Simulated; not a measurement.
## CdCl2 under changes of volume

One of the cells (24.903 Å³/atom); the others are scaled copies at fixed shape and fractional positions:

```
Cd Cl
1.0
     1.92500    1.11140    5.82000
    -1.92500    1.11140    5.82000
     0.00000   -2.22280    5.82000
Cd Cl
1 2
Direct
  0.00000 0.00000 0.00000
  0.75000 0.75000 0.75000
  0.25000 0.25000 0.25000
```

| Quantity | Value |
| --- | --- |
| Program | unnamed code |
| Functional | PBEsol |
| Potentials or basis | all-electron LAPW, scalar-relativistic |
| Cutoff | 213 eV (chosen from the basis error) |
| Basis error allowed | 0.002 eV/atom |
| k mesh | 8 × 8 × 8 |
| Occupations | fermi-dirac, width 0.05 eV |
| Spin | no spin polarisation |

| volume (Å³/atom) | energy over the lowest point (meV/atom) | pressure (GPa) | gap on the mesh (eV) | largest force (eV/Å) |
| --- | --- | --- | --- | --- |
| 23.409 | 4.75 | 2.0 | 3.50 | 0.081 |
| 23.907 | 0.55 | 0.7 | 3.42 | 0.064 |
| 24.405 | 0.00 | -0.4 | 3.34 | 0.196 |
| 24.903 | ? | ? | ? | ? |
| 25.401 | 8.25 | -2.2 | 3.20 | 0.428 |
| 25.899 | 16.36 | -3.0 | 3.14 | 0.530 |
| 26.397 | 26.73 | -3.7 | 3.07 | 0.624 |

**Question.** What does the run at 24.903 Å³/atom give?

**Answer.** Energy over the lowest point 2.69 meV/atom; pressure -1.3 GPa; gap on the mesh 3.27 eV; largest force 0.317 eV/Å.

Worked out: A Birch-Murnaghan fit of order 3 (a polynomial in V^(-2/3)) to the other rows has its minimum at 24.23 Å³/atom with B0 = V·E''(V) = 53 GPa and B' = 4.8 at fixed shape and positions, which overstates the stiffness. It gives 2.69 meV/atom at 24.903 Å³/atom, against the run's 2.69, and -dE/dV = -1.3 GPa, against -1.3. A straight line through the other rows of the gap, of slope -3.55 eV per unit of ln V, gives 3.28 eV, against the run's 3.27.

Energies are extrapolated to zero smearing.

Caveats: the cell's inner coordinates are idealised or old, which leaves forces on the atoms.

A mesh can miss the band edges. Spin-orbit coupling on Cd is left out.

Run times: 7 timed runs behind this (PBEsol single point; inputs of 3 atoms) took 11 to 12 s of wall time each (median 12 s), on 2 threads of Arm Neoverse V2. Launch command: `dft run input.yaml --threads 2 --pin off --max-ram 6144MiB --backend cpu --events-out ev --progress --plain --runs-dir out`. The hosts were shared with other jobs. The program was a development build.
